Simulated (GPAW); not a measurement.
# SmS (Fm-3m) in GPAW: a series of runs

The runs below take SmS through band structure, equation of state, with LDA.

All numbers are computed with GPAW 26.7.0; they aren't measurements. Logs are shortened: lines on timing, memory, paths and dates and some standing lists are left out, and cuts for length are marked. The log counts tension as positive stress, the text compression.

## Step 1: Starting point

Symmetry: Fm-3m, No. 225, cubic system. The conventional cell has a = 5.880 Å, b = 5.880 Å, c = 5.880 Å, α = 90.00°, β = 90.00°, γ = 90.00°. Around Sm (site symmetry m-3m) lie 6 S at 2.94 Å. Around S (site symmetry m-3m) lie 6 Sm at 2.94 Å.

## Step 2: Band structure, LDA, collinear spin, ferromagnetic start

Input file run.py:

```python
from ase import Atoms
from ase.dft.bandgap import bandgap
from ase.io import write
from ase.units import GPa
from gpaw import GPAW, PW

atoms = Atoms(['Sm', 'S'],
              cell=[[0.0, 2.94, 2.94],
                    [2.94, 0.0, 2.94],
                    [2.94, 2.94, 0.0]],
              scaled_positions=[[0.5, 0.5, 0.5],
                                [0.0, 0.0, 0.0]],
              pbc=True)
atoms.set_initial_magnetic_moments([5.0, 0.0])

calc = GPAW(mode=PW(800),
            xc='LDA',
            kpts={'size': (6, 6, 6), 'gamma': True},
            occupations={'name': 'fermi-dirac', 'width': 0.05},
            nbands=24,
            convergence={'density': 1e-05, 'energy': 1e-05},
            maxiter=150,
            txt='gpaw.txt')
atoms.calc = calc
energy = atoms.get_potential_energy()
forces = atoms.get_forces()
stress = atoms.get_stress()
calc.write('gs.gpw')
write('result.traj', atoms)
print(f'Energy: {energy:.6f} eV')
print('Forces (eV/A):')
print(forces.round(4))
print('Stress (GPa):', (stress / GPa).round(3))
print('Moments:', calc.get_magnetic_moments().round(3))
print('Fermi level:', round(calc.get_fermi_level(), 4), 'eV')
print(f'Gap: {bandgap(calc)[0]:.4f} eV, direct: {bandgap(calc, direct=True)[0]:.4f} eV')

path = atoms.cell.bandpath('GXWKGLUWLK,UX', npoints=100, eps=1e-4)
bs_calc = calc.fixed_density(kpts=path, symmetry='off', nbands=37,
                             convergence={'bands': 'CBM+6.0', 'eigenstates': 1e-6}, txt='bands.txt')
bs = bs_calc.band_structure()
bs.write('bs.json')
print(f'Gap on the path: {bandgap(bs_calc)[0]:.4f} eV')
```

Potentials or basis: the program's PAW data sets (release 1.2.1) made for this functional, pw.

The run is started by

```bash
$ OMP_NUM_THREADS=1 python run.py
```

gpaw.txt:

```text
__  _  _
 | _ |_)|_||  |
 |__||  | ||/\| - 26.7.0

Input parameters:
  mode=PW(ecut=800.0),
  convergence={'density': 1e-05, 'energy': 1e-05},
  kpts=MonkhorstPack(size=(6, 6, 6), gamma=True),
  maxiter=150,
  nbands=24,
  occupations=Occupations(name='fermi-dirac', width=0.05),
  xc=XC(name='LDA')

Diagonalizing LCAO Hamiltonian
Converting LCAO to pw mode

                Sm

       S

Atoms  # Å, Bohr magnetons
|   | symbol |        x |        y |        z |    initial magnetic moments |
|---|--------|----------|----------|----------|-----------------------------|
| 0 |     Sm | 2.940000 | 2.940000 | 2.940000 | ( 0.0000,  0.0000,  5.0000) |
| 1 |      S | 0.000000 | 0.000000 | 0.000000 | ( 0.0000,  0.0000,  0.0000) |

Unit cell  # Å
| periodic |        x |        y |        z |  lengths |    angles |
|----------|----------|----------|----------|----------|-----------|
|      yes | 0.000000 | 2.940000 | 2.940000 | 4.157788 | 60.000000 |
|      yes | 2.940000 | 0.000000 | 2.940000 | 4.157788 | 60.000000 |
|      yes | 2.940000 | 2.940000 | 0.000000 | 4.157788 | 60.000000 |

Number of symmetries: 48
Symmetry operations  # r_c * U_cc + t_c -> r_c
|    | kind |            matrix            |
|----|------|------------------------------|
|  0 |  σ   |  1, 0, 0,  1, 0,-1,  1,-1, 0 |
|  1 |  C2  |  1, 0, 0,  1,-1, 0,  1, 0,-1 |
|  2 |  E   |  1, 0, 0,  0, 1, 0,  0, 0, 1 |
|  3 |  σ   |  1, 0, 0,  0, 0, 1,  0, 1, 0 |
|  4 |  C4  |  1, 0,-1,  1, 0, 0,  1,-1, 0 |
|  5 |  S6  |  1, 0,-1,  1,-1, 0,  1, 0, 0 |
|  6 |  σ   |  1, 0,-1,  0, 1,-1,  0, 0,-1 |
|  7 |  C3  |  1, 0,-1,  0, 0,-1,  0, 1,-1 |
|  8 |  S6  |  1,-1, 0,  1, 0, 0,  1, 0,-1 |
|  9 |  C4  |  1,-1, 0,  1, 0,-1,  1, 0, 0 |
| 10 |  C3  |  1,-1, 0,  0,-1, 1,  0,-1, 0 |
| 11 |  σ   |  1,-1, 0,  0,-1, 0,  0,-1, 1 |
| 12 |  σ   |  0, 1, 0,  1, 0, 0,  0, 0, 1 |
| 13 |  C4  |  0, 1, 0,  0, 1,-1, -1, 1, 0 |
| 14 |  C3  |  0, 1, 0,  0, 0, 1,  1, 0, 0 |
| 15 |  S6  |  0, 1, 0, -1, 1, 0,  0, 1,-1 |
| 16 |  C2  |  0, 1,-1,  1, 0,-1,  0, 0,-1 |
| 17 |  σ   |  0, 1,-1,  0, 1, 0, -1, 1, 0 |
| 18 |  S4  |  0, 1,-1,  0, 0,-1,  1, 0,-1 |
| 19 |  C4  |  0, 1,-1, -1, 1, 0,  0, 1, 0 |
| 20 |  C3  |  0, 0, 1,  1, 0, 0,  0, 1, 0 |
| 21 |  σ   |  0, 0, 1,  0, 1, 0,  1, 0, 0 |
| 22 |  S6  |  0, 0, 1,  0,-1, 1, -1, 0, 1 |
| 23 |  C4  |  0, 0, 1, -1, 0, 1,  0,-1, 1 |
| 24 |  S4  |  0, 0,-1,  1, 0,-1,  0, 1,-1 |
| 25 |  C3  |  0, 0,-1,  0, 1,-1,  1, 0,-1 |
| 26 |  C2  |  0, 0,-1,  0,-1, 0, -1, 0, 0 |
| 27 |  S6  |  0, 0,-1, -1, 0, 0,  0,-1, 0 |
| 28 |  S4  |  0,-1, 1,  1,-1, 0,  0,-1, 0 |
| 29 |  C4  |  0,-1, 1,  0, 0, 1, -1, 0, 1 |
| 30 |  C2  |  0,-1, 1,  0,-1, 0,  1,-1, 0 |
| 31 |  σ   |  0,-1, 1, -1, 0, 1,  0, 0, 1 |
| 32 |  C3  |  0,-1, 0,  1,-1, 0,  0,-1, 1 |
| 33 |  S6  |  0,-1, 0,  0, 0,-1, -1, 0, 0 |
| 34 |  S4  |  0,-1, 0,  0,-1, 1,  1,-1, 0 |
| 35 |  C2  |  0,-1, 0, -1, 0, 0,  0, 0,-1 |
| 36 |  C2  | -1, 1, 0,  0, 1, 0,  0, 1,-1 |
| 37 |  S6  | -1, 1, 0,  0, 1,-1,  0, 1, 0 |
| 38 |  S4  | -1, 1, 0, -1, 0, 1, -1, 0, 0 |
| 39 |  C3  | -1, 1, 0, -1, 0, 0, -1, 0, 1 |
| 40 |  S6  | -1, 0, 1,  0, 0, 1,  0,-1, 1 |
| 41 |  C2  | -1, 0, 1,  0,-1, 1,  0, 0, 1 |
| 42 |  C3  | -1, 0, 1, -1, 1, 0, -1, 0, 0 |
| 43 |  S4  | -1, 0, 1, -1, 0, 0, -1, 1, 0 |
| 44 |  C2  | -1, 0, 0,  0, 0,-1,  0,-1, 0 |
| 45 |  i   | -1, 0, 0,  0,-1, 0,  0, 0,-1 |
| 46 |  σ   | -1, 0, 0, -1, 1, 0, -1, 0, 1 |
| 47 |  C2  | -1, 0, 0, -1, 0, 1, -1, 1, 0 |

BZ-sampling:
  Number of BZ points: 216
  Number of IBZ points: 16

  Monkhorst-Pack size: [6, 6, 6]
  Monkhorst-Pack shift: [0.08333333333333333, 0.08333333333333333, 0.08333333333333333]

K-points  # in reciprocal-cell coordinates
|     |                                coordinates |     weight |
|-----|--------------------------------------------|------------|
|   0 | (  0.00000000,   0.00000000,   0.00000000) | 0.00462963 |
|   1 | (  0.16666667,   0.16666667,   0.00000000) | 0.02777778 |
|   2 | (  0.16666667,   0.16666667,   0.16666667) | 0.03703704 |
|   3 | (  0.33333333,   0.16666667,   0.16666667) | 0.05555556 |
|   4 | (  0.33333333,   0.33333333,  -0.33333333) | 0.05555556 |
|   5 | (  0.33333333,   0.33333333,   0.00000000) | 0.02777778 |
|   6 | (  0.33333333,   0.33333333,   0.16666667) | 0.11111111 |
|   7 | (  0.33333333,   0.33333333,   0.33333333) | 0.03703704 |
|   8 | (  0.50000000,   0.33333333,  -0.33333333) | 0.11111111 |
|   9 | (  0.50000000,   0.33333333,  -0.16666667) | 0.05555556 |
| ... |                                            |            |
|  15 | (  0.50000000,   0.50000000,   0.50000000) | 0.01851852 |

Plane wave coefficients: 2637
Cutoff: 800.0 eV

Spin-components: 2 (collinear spins)
Bands:           24
Projectors:      13
Spin-degeneracy: 1
Datatype:        complex128

Parallelization:
  kpt:    1
  domain: 1
  band:   1

Density:
  Valence electrons: 22.0
  Components: 2
  Grid points: [28 28 28]
  Charge: 0.0  # |e|

Potential:
  Grid points: [28 28 28]

species:
  Sm:
    name:    Samarium
    Z:       62.0
    valence: 16
    core:    46
    charge:  0.0  # [|e|]
    compensation charges:
      type: gauss
      rc: 0.35  # [Å]
      lmax: 2
    cutoffs:
      filter: 1.17  # [Å]
      core: 1.96  # [Å]
    projectors
    | kind |    occ | energy [eV] | rcut [Å] |
    |------|--------|-------------|----------|
    |   5s |  2.000 |     -43.393 |    1.164 |
    |   6s |  2.000 |      -3.722 |    1.164 |
    |   5p |  6.000 |     -23.324 |    1.164 |
    |   6p |  0.000 |      -1.255 |    1.164 |
    |   5d |  0.000 |      -1.833 |    1.164 |
    |   4f |  6.000 |      -2.662 |    1.164 |
    |    d |        |      25.379 |    1.164 |
    |    f |        |      24.549 |    1.164 |

    Using partial waves for Sm as LCAO basis

  S:
    name:    Sulfur
    Z:       16.0
    valence: 6
    core:    10
    charge:  0.0  # [|e|]
    compensation charges:
      type: gauss
      rc: 0.24  # [Å]
      lmax: 2
    cutoffs:
      filter: 1.77  # [Å]
      core: 1.66  # [Å]
    projectors
    | kind |    occ | energy [eV] | rcut [Å] |
    |------|--------|-------------|----------|
    |   3s |  2.000 |     -17.278 |    0.974 |
    |   3p |  4.000 |      -7.106 |    0.979 |
    |    s |        |       9.933 |    0.974 |
    |    p |        |      20.105 |    0.979 |
    |    d |        |       0.000 |    0.900 |

    Using partial waves for S as LCAO basis

Reference energy: -294366.033035  # eV

eigensolver:
  PPCG
  Converge bands: occupied
  niter=2

density mixing:
  MSR1-Mixer
  Pratt-step length: 0.05
  Maximum mixing coefficient: 0.75
  Old densities: 10
  SVD Regularization: 0.005
  Good broyden scale: 1.0
  Trust region scale: 1.0
  Backstep threshold: 4.0
  History deletion threshold: 6.0
  Fourier metric: weight=20.0, sigma=0.015

occupation numbers:
  Fermi-Dirac:
    width: 0.0500  # eV

poisson solver:
  ecut: 6400.0  # eV

xc functional:
  name: None

convergence criteria:
- Maximum integral of absolute [dens]ity change: 1e-05 electrons / valence electron
- Maximum [total energy] change in last 3 cyles: 1e-05 eV / valence electron
- Maximum integral of absolute [eigenst]ate change: 4e-08 eV^2 / valence electron
maximum number of iterations: 150

SCF iterations
|iter     | |      energy | eigst |  dens |  magmom |
|---------|-|-------------|-------|-------|---------|
|iter:   1| |  -20.073803 | -0.06 |       |  +5.0073|
|iter:   2| |  -17.464315 | -1.02 | -0.57 |  +4.9421|
|iter:   3| |  -17.367443 | -2.23 | -1.07 |  +4.9832|
|iter:   4| |  -17.462310 | -1.72 | -1.11 |  +5.2249|
|iter:   5| |  -17.572454 | -2.72 | -1.09 |  +5.4805|
|iter:   6| |  -17.410549 | -2.14 | -1.18 |  +5.6596|
|iter:   7| |  -17.404486 | -2.27 | -1.55 |  +5.8679|
|iter:   8| |  -17.397865 | -3.69 | -1.72 |  +5.9001|
|iter:   9| |  -17.395657 | -3.78 | -2.04 |  +5.9340|
|iter:  10| |  -17.395553 | -5.16 | -2.67 |  +5.9320|
|iter:  11| |  -17.395521c| -5.51 | -2.88 |  +5.9246|
|iter:  12| |  -17.395521c| -5.88 | -3.29 |  +5.9205|
|iter:  13| |  -17.395522c| -7.25 | -4.00 |  +5.9198|
|iter:  14| |  -17.395521c| -7.69c| -4.38 |  +5.9195|
|iter:  15| |  -17.395521c| -8.23c| -5.14c|  +5.9195|

Converged in 15 steps
Energy contributions relative to reference atoms: (reference = -294366.033035)

Energy contributions:
  Kinetic:          -3.173068
  Coulomb:           1.197151
  Zero:              0.520441
  External:          0.000000
  Xc:              -15.888150
  Entropy:          -0.103789
  Spinorbit:         0.000000
  ----------------------------
  Free energy:     -17.447415
  Extrapolated:    -17.395521

dipole moment: (-18.794075, -18.794075, -18.794075)  # |e|*Ang

Total magnetic moment: (0.000000, 0.000000, 5.919507)

Local magnetic moments
|        x |        y |         z |
|----------|----------|-----------|
| 0.000000 | 0.000000 |  5.533342 |  # Sm   0
| 0.000000 | 0.000000 | -0.054767 |  # S    1

Fermi level: 8.276
Eigenvalues  # (at kpt = [0.000, 0.000, 0.000])
| band index |      eig [eV] | occ [0-1] |      eig [eV] | occ [0-1] |
|------------|---------------|-----------|---------------|-----------|
|          0 |       -31.605 |     1.000 |       -29.137 |     1.000 |
|        ... |               |           |               |           |
|          2 |       -11.136 |     1.000 |        -9.241 |     1.000 |
|          3 |       -11.136 |     1.000 |        -9.241 |     1.000 |
|          4 |        -5.183 |     1.000 |        -5.146 |     1.000 |
|          5 |         5.551 |     1.000 |         5.747 |     1.000 |
|          6 |         5.551 |     1.000 |         5.747 |     1.000 |
|          7 |         5.551 |     1.000 |         5.747 |     1.000 |
[... 8 lines left out ...]
|         16 |         9.222 |     0.000 |        11.984 |     0.000 |
|         17 |         9.222 |     0.000 |        11.984 |     0.000 |
|        ... |               |           |               |           |
|         23 |        21.284 |     0.000 |        21.939 |     0.000 |

No gap
No difference between direct/indirect transitions

Forces  # eV/Ang
|       x |        y |        z |
|---------|----------|----------|
| 0.00000 | -0.00000 | -0.00000 |  # Sm   0
| 0.00000 |  0.00000 | -0.00000 |  # S    1

Stress tensor  # eV/Ang^3
|        x |        y |        z |
|----------|----------|----------|
| 0.042085 | 0.000000 | 0.000000 |
| 0.000000 | 0.042085 | 0.000000 |
| 0.000000 | 0.000000 | 0.042085 |

# Writing to gs.gpw (mode='')
```

Run time: 2.1 min. Hardware: 1 thread of Intel Xeon 6975P-C (Granite Rapids), shared host; peak memory 0.67 GiB.

Results:

* Free energy: -17.4474 eV
* Pressure: -6.7 GPa
* Band gap along the path: none (metal or under the smearing width)
* Net moment: 5.92 μB per cell
* Site moments: Sm +5.53; S -0.05 μB

Levels at the corners of the path, in eV from the Fermi level:
Spin up:
| point | band 11 | band 12 | band 13 | band 14 | band 15 | band 16 | band 17 | band 18 | band 19 | band 20 |
| --- | --- | --- | --- | --- | --- | --- | --- | --- | --- | --- |
| Γ | -0.04 | -0.04 | 0.30 | 0.30 | 0.30 | 0.95 | 0.95 | 0.95 | 1.08 | 1.86 |
| X | -0.16 | -0.13 | -0.13 | -0.08 | 0.14 | 0.14 | 3.07 | 3.53 | 4.71 | 4.81 |
| W | -0.14 | -0.14 | -0.11 | -0.08 | -0.03 | 1.93 | 1.93 | 3.76 | 4.08 | 4.83 |
| K | -0.17 | -0.13 | -0.12 | -0.08 | 0.00 | 0.83 | 3.74 | 4.14 | 4.21 | 4.69 |
| Γ | -0.04 | -0.04 | 0.30 | 0.30 | 0.30 | 0.95 | 0.95 | 0.95 | 1.08 | 1.86 |
| L | -0.21 | -0.12 | -0.12 | -0.07 | -0.04 | 3.19 | 3.31 | 3.69 | 3.69 | 6.87 |
| U | -0.17 | -0.13 | -0.12 | -0.08 | 0.00 | 0.83 | 3.74 | 4.14 | 4.21 | 4.69 |
| W | -0.14 | -0.14 | -0.11 | -0.08 | -0.03 | 1.93 | 1.93 | 3.76 | 4.08 | 4.83 |
| L | -0.21 | -0.12 | -0.12 | -0.07 | -0.04 | 3.19 | 3.31 | 3.69 | 3.69 | 6.87 |
| K | -0.17 | -0.13 | -0.12 | -0.08 | 0.00 | 0.83 | 3.74 | 4.14 | 4.21 | 4.69 |
| U | -0.17 | -0.13 | -0.12 | -0.08 | 0.00 | 0.83 | 3.74 | 4.14 | 4.21 | 4.69 |
| X | -0.16 | -0.13 | -0.13 | -0.08 | 0.14 | 0.14 | 3.07 | 3.53 | 4.71 | 4.81 |
Spin down:
| point | band 5 | band 6 | band 7 | band 8 | band 9 | band 10 | band 11 | band 12 |
| --- | --- | --- | --- | --- | --- | --- | --- | --- |
| Γ | -13.42 | -2.53 | -2.53 | -2.53 | 1.52 | 1.58 | 1.58 | 1.58 |
| X | -13.08 | -3.60 | -2.84 | -2.84 | -0.49 | 3.41 | 3.47 | 3.54 |
| W | -12.77 | -3.98 | -3.44 | -3.44 | 1.94 | 1.94 | 3.50 | 3.50 |
| K | -12.79 | -3.93 | -3.55 | -3.33 | 0.86 | 3.15 | 3.37 | 3.46 |
| Γ | -13.42 | -2.53 | -2.53 | -2.53 | 1.52 | 1.58 | 1.58 | 1.58 |
| L | -12.28 | -5.22 | -3.80 | -3.80 | 2.53 | 3.28 | 3.28 | 3.55 |
| U | -12.79 | -3.93 | -3.55 | -3.33 | 0.86 | 3.15 | 3.37 | 3.46 |
| W | -12.77 | -3.98 | -3.44 | -3.44 | 1.94 | 1.94 | 3.50 | 3.50 |
| L | -12.28 | -5.22 | -3.80 | -3.80 | 2.53 | 3.28 | 3.28 | 3.55 |
| K | -12.79 | -3.93 | -3.55 | -3.33 | 0.86 | 3.15 | 3.37 | 3.46 |
| U | -12.79 | -3.93 | -3.55 | -3.33 | 0.86 | 3.15 | 3.37 | 3.46 |
| X | -13.08 | -3.60 | -2.84 | -2.84 | -0.49 | 3.41 | 3.47 | 3.54 |

Caveat: one-centre terms of the f shell are cut off; the magnetic or orbital state may not be the lowest; spin-orbit coupling is left out, which moves the levels of the heavy elements; without U or exact exchange the f levels are misplaced, which can close gaps and shift moments and volumes.

## Step 3: Equation of state, LDA, collinear spin, ferromagnetic start

Input file run.py:

```python
from ase import Atoms
from ase.eos import EquationOfState
from ase.io import Trajectory
from ase.units import GPa
from gpaw import GPAW, PW

atoms = Atoms(['Sm', 'S'],
              cell=[[0.0, 2.94, 2.94],
                    [2.94, 0.0, 2.94],
                    [2.94, 2.94, 0.0]],
              scaled_positions=[[0.5, 0.5, 0.5],
                                [0.0, 0.0, 0.0]],
              pbc=True)
atoms.set_initial_magnetic_moments([5.0, 0.0])

traj = Trajectory('eos.traj', 'w')
volumes, energies = [], []
for x in [0.94, 0.96, 0.98, 1.0, 1.02, 1.04, 1.06]:
    a = atoms.copy()
    a.set_cell(atoms.cell * x**(1 / 3), scale_atoms=True)
    calc = GPAW(mode=PW(800),
                xc='LDA',
                kpts={'size': (6, 6, 6), 'gamma': True},
                occupations={'name': 'fermi-dirac', 'width': 0.05},
                nbands=24,
                convergence={'density': 1e-05, 'energy': 1e-05},
                maxiter=150,
                txt=f'eos-{x:.2f}.txt')
    a.calc = calc
    energies.append(a.get_potential_energy(force_consistent=True))
    volumes.append(a.get_volume())
    p = -a.get_stress()[:3].mean() / GPa
    calc.write(f'eos-{x:.2f}.gpw')
    traj.write(a)
    print(f'{x:.2f} {volumes[-1]:10.4f} A^3 {energies[-1]:14.6f} eV {p:9.3f} GPa', flush=True)

v0, e0, B = EquationOfState(volumes, energies, eos='birchmurnaghan').fit()
print(f'V0 = {v0:.4f} A^3, E0 = {e0:.6f} eV, B0 = {B / GPa:.2f} GPa')
```

Potentials or basis: the program's PAW data sets (release 1.2.1) made for this functional, pw.

The run is started by

```bash
$ OMP_NUM_THREADS=1 python run.py
```

Wall time 3.8 min (1 thread of Intel Xeon 6975P-C (Granite Rapids), shared host); peak memory 0.51 GiB.

It converged, with:

```yaml
Equilibrium_volume: "22.57 Å³/atom (rough: see the caveat)"
Bulk_modulus: 75 GPa (rough)
```

Energy against volume, from the lowest point:
```
volume (Å³/atom)  energy (meV/atom)
          23.887               0.00
          24.396              13.59
          24.904              30.50
          25.412              50.34
          25.920              72.75
          26.429              97.39
          26.937             123.95
```

Caveat: one-centre terms of the f shell are cut off; the magnetic or orbital state may not be the lowest; the minimum lies near or beyond the end of the volumes run; spin-orbit coupling is left out, which moves the levels of the heavy elements; without U or exact exchange the f levels are misplaced, which can close gaps and shift moments and volumes. The state reached can hang on the start; a lower one may exist.
